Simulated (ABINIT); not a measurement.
Crystal: TiSi.

```
Ti Si
1.0
     3.79895    0.00000    0.00000
     0.00000    1.80670    2.13948
     0.00000   -1.80670    2.13948
Ti Si
1 1
Direct
  0.00000 0.04484 0.04484
  0.50000 0.55666 0.55666
```

The cell comes from a database or a generator and needn't be the stable form of this composition.

* Program: ABINIT 10.8.3 (patched build)
* Task: relaxation of cell and atoms
* Functional: LDA
* Potentials or basis: PseudoDojo NC SR LDA v0.4.1 standard
* Cutoff: 1143 eV
* k mesh: 5 × 8 × 8
* Occupations: fermi-dirac, width 0.05 eV
* Spin: no spin polarisation

At the start: pressure -8.0 GPa; volume 14.68 Å³/atom.

How do energy, volume and symmetry change on relaxing?

Over 17 steps the energy falls by 26.4 meV/atom and the volume is 13.79 Å³/atom (-6.1 %); space group Cmmm (No. 65, to 0.05 Å).

Step by step:
| step | energy change (eV) | largest force (eV/Å) | pressure (GPa) | volume (Å³) |
| --- | --- | --- | --- | --- |
| 1 | 0.0000 | 0.0320 | -7.98 | 29.37 |
| 2 | -0.0294 | 0.0405 | -4.89 | 28.66 |
| 3 | -0.0472 | 0.0542 | 0.64 | 27.56 |
| 4 | -0.0484 | 0.0533 | 0.35 | 27.60 |
| 5 | -0.0517 | 0.0486 | -0.12 | 27.62 |
| 6 | -0.0519 | 0.0468 | -0.03 | 27.59 |
| 7 | -0.0519 | 0.0444 | 0.02 | 27.58 |
| 8 | -0.0521 | 0.0369 | 0.10 | 27.56 |
| 9 | -0.0523 | 0.0229 | 0.15 | 27.54 |
| 10 | -0.0526 | 0.0070 | 0.13 | 27.55 |
| 11 | -0.0527 | 0.0005 | 0.05 | 27.57 |
| 12 | -0.0527 | 0.0001 | 0.00 | 27.59 |
| 13 | -0.0527 | 0.0006 | -0.01 | 27.59 |
| 14 | -0.0527 | 0.0013 | -0.01 | 27.59 |
| 15 | -0.0527 | 0.0011 | -0.01 | 27.59 |
| 16 | -0.0527 | 0.0004 | 0.00 | 27.59 |
| 17 | -0.0527 | 0.0000 | 0.00 | 27.59 |

Final structure:
```cif
data_structure
_symmetry_space_group_name_H-M 'P 1'
_symmetry_Int_Tables_number 1
_cell_length_a 3.7440
_cell_length_b 2.7262
_cell_length_c 2.7262
_cell_angle_alpha 82.443
_cell_angle_beta 90.000
_cell_angle_gamma 90.000
_cell_volume 27.59
loop_
_atom_site_label
_atom_site_type_symbol
_atom_site_fract_x
_atom_site_fract_y
_atom_site_fract_z
_atom_site_occupancy
Ti1 Ti 0.00000 0.05075 0.05075 1
Si1 Si 0.50000 0.55075 0.55075 1
```

Run time: the LDA cell relaxation behind this (2 atoms in its input) took 4.6 min of wall time on 4 MPI ranks of Intel Xeon 6975P-C (Granite Rapids). Command: `mpirun --bind-to none -np 4 abinit run.abi > log 2>&1`. The host was shared with other jobs.
